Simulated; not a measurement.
## EuMg2Bi2

The computed numbers are results of r²SCAN, scalar-relativistic (collinear spin) in a plane-wave PAW code at 500 eV, Γ-centred 8×8×4 mesh, 0.05 eV Gaussian smearing. The datasets are the program's generated set soft_2.

```
CELL_PARAMETERS angstrom
4.79720 0.00000 0.00000
-2.39860 4.15449 0.00000
0.00000 0.00000 7.86082
ATOMIC_POSITIONS crystal
Eu 0.00000 0.00000 0.00000
Mg 0.66667 0.33333 0.62756
Mg 0.33333 0.66667 0.37244
Bi 0.66667 0.33333 0.24956
Bi 0.33333 0.66667 0.75044
```

The chain of runs began from a measured cell (COD), expanded in volume.

The cell is relaxed to zero pressure at this level.

```yaml
Space_group: P-3m1 (No. 164)
Volume: 31.33 Å³/atom
Band_gap: 0.16 eV
Smallest_direct_gap: 0.28 eV (over both spins)
Magnetic_state: ferromagnetic (the only order tried)
Site_spin_moments: Eu 6.95 μB
Spin_moment_of_the_cell: 7.00 μB
Bader_charges: Eu 1.33; Mg 1.52; Bi -2.19 e
Formation_energy_from_the_elements_0_K_uncorrected: -0.74 eV/atom
Bulk_modulus_Birch–Murnaghan: 38 GPa
Pressure_derivative_B0′: 4.2
```

(1) What does r²SCAN give for the f electrons (orthogonalised atomic orbitals)?

Answer:

(1) Eu 6.98.

Bader charges against formal ones: Eu +1.33 (+2), Mg +1.52 (+2), Bi −2.19 (−3). The cations give up 73 % of the formal charge; Bader charges stay under formal ones because the anions' density reaches into the cations' basins.

Formal charges Eu²⁺, Mg²⁺, Bi³⁻ leave Eu²⁺ with an open 4f⁷ shell. A part-filled shell gives a gap only if something splits it: here on each such atom exchange fills one spin channel and leaves the other empty, so the half-filled shell acts almost as a closed one, and the gap is 0.16 eV.

**The experiment.** The Crystallography Open Database holds a measured cell of trigonal EuMg2Bi2 (space group P-3m1) at 173 K (2011, doi:10.1021/ic2016808): a, c = 4.772, 7.837 Å, 30.90 Å³/atom.

**Comparison.** The computed cell (4.797, 7.861 Å, 31.33 Å³/atom) differs from the database's by +1.4 % in volume, about +0.5 % in length. The static lattice lacks zero-point motion and thermal expansion, roughly 0.6 to 1.5 % in volume at 173 K by Grüneisen's rule, γ·3k_BT/(B0·V0) with γ of 1 to 2.5, so this level's own overestimate is larger than the figure, nearer 2.0 to 2.9 %.

Semilocal functionals without a U place occupied f levels too high and empty ones too low, so gaps that touch them come out too small. These numbers lack spin–orbit coupling. The run wasn't fully tested for a lower electronic state. Site moments are of spin, integrated over atomic spheres. Spin–orbit coupling shifts the heavy anion's p levels by more than this gap and may close it. Only parallel moments were tried, so the real magnetic order may be another.

Time and hardware: 6 of the runs behind this (inputs of 5 atoms) needed 63 to 78 s of wall time each (median 65 s), on 4 threads of Arm Neoverse V2. Launch command: `dft run input.yaml --threads 4 --pin off --max-ram 7168MiB --backend cpu --events-out ev --progress --plain --runs-dir out`. The hosts were shared, and the program was a development build.
